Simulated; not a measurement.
## The polar optical mode of RbCl at 20 GPa, worked through

Level of theory: DFT LDA, scalar-relativistic, plane waves, PAW. Cutoff 420 eV, 6×6×6 k-points (Γ-centred), fixed occupations. No spin polarisation. Phonons by linear response, acoustic sum rule imposed.

The cell, relaxed at 20 GPa:
```
Rb Cl
1.0
     3.39309    0.00000    0.00000
     0.00000    3.39309    0.00000
     0.00000    0.00000    3.39309
Rb Cl
1 1
Cartesian
  0.0000 0.0000 0.0000
  1.6965 1.6965 1.6965
```

Other phases may be more stable at this pressure.

Linear response gives ν_TO = 243.8 cm⁻¹, Born charges ±1.258 e (positive on Rb) and ε∞ = 3.588. The primitive cell holds 39.065 Å³, and the masses are 85.468 and 35.450 amu.

Question: Find ν_LO and the static dielectric constant.

Answer: The long-wave field adds a restoring force: ω_LO² − ω_TO² = Z*²e²/(ε_vac ε∞ μV). In these units ν_LO² − ν_TO² = 4.92064×10⁷ Z*²/(μ V ε∞) cm⁻², with μ = m₁m₂/(m₁ + m₂) = 25.057 amu: 22153 cm⁻². So ν_LO = √(243.8² + 22153) = 285.6 cm⁻¹, and the run gives 285.6. Lyddane–Sachs–Teller then gives ε0 = ε∞ (ν_LO/ν_TO)² = 4.93, against 4.93 in the run (it forms both from the same three quantities, so the match checks the arithmetic only). Between ν_TO and ν_LO the dielectric function is negative and an undamped crystal reflects fully: a reststrahlen band from 35.0 to 41.0 μm.

Question: What do the Clausius–Mossotti polarisability and the Szigeti charge come to?

Answer: With the Lorentz local field, α = (3V/4π)(ε∞ − 1)/(ε∞ + 2) = 4.32 Å³ for the pair, and e_S = 3Z*/(ε∞ + 2) = 0.68 e. The Born charge includes the electrons' response to the dipole's own local field, and e_S takes that enhancement out. The Lorentz field assumes point-like polarisable ions, a fair picture at this small ε∞.

Question: How strongly does a slow electron couple to the LO mode?

Answer: For one isotropic parabolic band, Fröhlich's constant is α_F = (1/ε∞ − 1/ε0) √(m* Ry/ħω_LO), with Ry = 13.606 eV, ħω_LO = 35.4 meV and m* in free-electron masses: α_F = 0.0757 × 19.60 × √m* = 1.48 √m*. The band mass isn't part of this run; for m* = 0.1, 0.3 and 1 it gives 0.47, 0.81, 1.48. In weak coupling the polaron lies α_F ħω_LO below the band edge (29 meV at m* = 0.3) with a mass m*(1 + α_F/6); past α_F of about 5 or 6 that expansion fails. A semilocal functional's ε∞ tends to be too large, which taken alone lowers α_F.

This CsCl-type form isn't the usual stable structure of the compound at low pressure.

The LDA phonon run behind this took 10 s of wall time on one thread (processor not recorded). The program was a development build.
